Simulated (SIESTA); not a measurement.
**NdAs under changes of volume**

One of the cells (25.207 Å³/atom); the others are scaled copies at fixed shape and fractional positions:

```
Nd As
1.0
     3.90953    0.00000    0.00000
     0.00000    3.90953    0.00000
     0.00000    0.00000    3.29833
Nd As
1 1
Direct
  0.00000 0.00000 0.00000
  0.50000 0.50000 0.50000
```

The cell comes from a database or a generator and needn't be the stable form of this composition.

```yaml
Program: SIESTA 5.4.2
Functional: PBE
Potentials_or_basis: PseudoDojo 0.4 standard with PseudoDojo 3+ lanthanides (4f in the core) (PBE files)
Basis: DZP (energy shift 0.003 Ry; two zetas on semicore shells)
Grid_cutoff: 800 Ry
Energy_shift: 0.003 Ry
k_mesh: 7 × 7 × 8
Occupations: fermi-dirac, width 0.05 eV
Spin: collinear spin, ferromagnetic start
Starting_moments: "[3.0, 0.0] μB"
```

```tsv
volume (Å³/atom)	energy over the lowest point (meV/atom)	pressure (GPa)
23.230	?	?
23.724	11.03	3.7
24.218	2.47	1.9
25.207	0.00	-0.9
25.701	4.83	-2.1
26.195	13.30	-3.3
```

What does the run at 23.230 Å³/atom give?

Energy over the lowest point 25.19 meV/atom; pressure 5.5 GPa.

Worked out: A Birch-Murnaghan fit of order 3 (a polynomial in V^(-2/3)) to the other rows has its minimum at 24.84 Å³/atom with B0 = V·E''(V) = 70 GPa and B' = 5.1 at fixed shape and positions, which overstates the stiffness. It gives 25.24 meV/atom at 23.230 Å³/atom, against the run's 25.19, and -dE/dV = 5.6 GPa, against 5.5.

Energies are extrapolated to zero smearing.

Caveats: the magnetic or orbital state may not be the lowest; the basis of atomic orbitals isn't converged, which shifts pressures, moduli and gaps.

Timing: 6 timed runs behind this (PBE single point; inputs of 2 atoms) took 4.9 to 6.5 min of wall time each (median 5.7 min), on one thread of Intel Xeon at 2.7 GHz. Launch command of the longest: `siesta < NdAs.fdf > NdAs.out 2>&1`. The hosts were shared, so the times are rough.
